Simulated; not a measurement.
**Pt: the effect of functional**

Crystal: Pt.

```
Pt
1.0
    -1.55188    1.55188    1.55188
     1.55188   -1.55188    1.55188
     1.55188    1.55188   -1.55188
Pt
1
Direct
  0.00000 0.00000 0.00000
```

This isn't the form of Pt at room conditions, which is fcc.

The cell isn't the ideal one: volume scaled by 0.94.

Alike in all runs:

- Program: an electronic-structure code
- Task: single point
- Potentials or basis: all-electron LAPW, scalar-relativistic
- Cutoff: 291 eV (chosen from the basis error)
- Basis error allowed: 0.001 eV/atom
- k mesh: 12 × 12 × 12
- Occupations: fermi-dirac, width 0.05 eV
- Spin: no spin polarisation

Task: One run gave: pressure -0.8 GPa. Which functional did it use?
A. PBEsol
B. LDA
C. r2SCAN

Result: B.

| functional | pressure (GPa) |
| --- | --- |
| LDA | -0.8 |
| PBEsol | 4.7 |
| r2SCAN | 9.6 |

Cost: 3 timed runs behind this took 10 to 17 s of wall time each, on one thread of Arm Neoverse N1 or Arm Neoverse V2. The hosts were shared with other jobs. The program was a development build.
